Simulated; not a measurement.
# NbRu (Pm-3m): electronic heat capacity and spin susceptibility from the density of states

Level of theory: DFT r2SCAN, scalar-relativistic, plane waves, PAW.

Cutoff 500 eV; k points 14×14×14 on the computed 2-atom cell (Γ-centred); Gaussian smearing, width 0.10 eV; no spin polarisation.

Relaxed cell: Pm-3m, a = 3.159 Å, b = 3.159 Å, c = 3.159 Å, α = 90.00°, β = 90.00°, γ = 90.00°, 2 atoms in the primitive cell. Whether it is the stable form of this composition wasn't checked.

The density of states at the Fermi level is 3.028 states/eV in the cell of 2 atoms (1 formula unit; both spins, tetrahedra on a 21×21×21 mesh).

**Question.** What Sommerfeld coefficient and Pauli susceptibility does this give?

**Answer.** Per formula unit N(E_F) = 3.028 states/eV. γ = (π²/3) k_B² N(E_F) N_A = 2.357 mJ/(mol K²) per state/eV, so γ = 7.1 mJ/(mol K²), a mole of formula units. χ_P = μ_B² N(E_F) N_A = 3.23×10⁻⁵ emu/mol per state/eV gives 9.8×10⁻⁵ emu/mol. This is the bare band result: a measured γ of the same phase is as a rule larger by a factor 1 + λ from phonons and spin fluctuations, the spin part of χ is larger by the Stoner factor, and a measured χ also holds orbital and core terms. N(E_F) at one energy is sensitive to the mesh where the density of states has sharp peaks.

Timing: a run of the r2SCAN single point behind this (2 atoms in its input) took 33 s on one thread of Arm Neoverse V1. Command: `dft run input.yaml --threads 1 --pin off --max-ram 2560MiB --backend cpu --events-out ev --progress --plain --runs-dir out`. The host was shared with other jobs. The program was a development build.
